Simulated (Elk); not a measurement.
## A series in volume scale on Ga

Results calculated with Elk 11.2.3 patched, not measured. All-electron APW+lo DFT of a crystal at fixed atoms, scaled to volume_scale times the given cell; pressure positive in compression, energy less spherical unpolarised free atoms, largest_vzz the field gradient of largest size among the nuclei.

The cell before it is scaled or strained (space group Cmcm, No. 63):
```
Ga
1.0
      1.4500    -4.0650     0.0000
      1.4500     4.0650     0.0000
      0.0000     0.0000     3.1700
Ga
2
Direct
  0.86700 0.13300 0.25000
  0.13300 0.86700 0.75000
```

Settings of every row: method all-electron APW+lo; functional PBE; relativity scalar; k mesh 12x12x10; filling fermi-dirac; smearing width 0.0816 eV; radius times cutoff 8; density cutoff 16 1/bohr; wave l max 10; potential l max 7; inner l max 3; radial mesh scale 2; empty states per atom 8; radial step 4; loop limit 120; point nuclei yes; added local orbitals none.

Atom:
| element | start moment (sign of the seed field) | sphere radius (Å) |
| --- | --- | --- |
| Ga | 0 | 1.233 |
| Ga | 0 | 1.233 |

Limits: no gap: field gradients move with the k mesh.

| row | volume scale | V (Å³/atom) | largest V_zz (1e21 V/m^2) |
| --- | --- | --- | --- |
| 1 | 0.94 | 17.564 | -2.946 |
| 2 | 0.96 | 17.937 | -2.903 |
| 3 | 0.97 | 18.124 | -2.88 |
| 4 | 0.98 | 18.311 | -2.857 |
| 5 | 0.99 | 18.498 | -2.833 |
| 6 | 1.01 | 18.872 | ? |
| 7 | 1.02 | 19.058 | -2.759 |
| 8 | 1.03 | 19.245 | -2.734 |
| 9 | 1.04 | 19.432 | -2.708 |
| 10 | 1.06 | 19.806 | -2.655 |

Question: what largest V_zz should row 6 give?

Worked fit of largest V_zz. Take t = volume scale − 1. The shown rows have t = -0.06, -0.04, -0.03, -0.02, -0.01, 0.02, 0.03, 0.04, 0.06. Least squares give largest V_zz = −2.8091 + 2.431 × t + 2.35 × t² 1e21 V/m^2; a straight line predicts inner rows, each left out in turn, worse (root mean square 0.0022 against 0.00038 1e21 V/m^2). The rows lie off it by 0.000, 0.000, 0.000, 0.000, 0.000, 0.001, 0.000, 0.000, 0.000. The withheld row has t = 0.01, so the fit gives −2.8091 + 2.431 × (0.01) + 2.35 × (0.01)² = -2.785 1e21 V/m^2.

The calculation gave -2.784 1e21 V/m^2. The fit lies 0.001 1e21 V/m^2 (0.34 % of the column's range) below it, one unit of the last digit.

Run times: 10 timed runs behind this (inputs of 2 atoms) took 2.7 to 3.1 min of wall time each (median 2.9 min), on one thread of Arm Neoverse N1 (where recorded). Launch command of the longest: `OMP_NUM_THREADS=1 elk`. Some hosts were shared with other jobs.
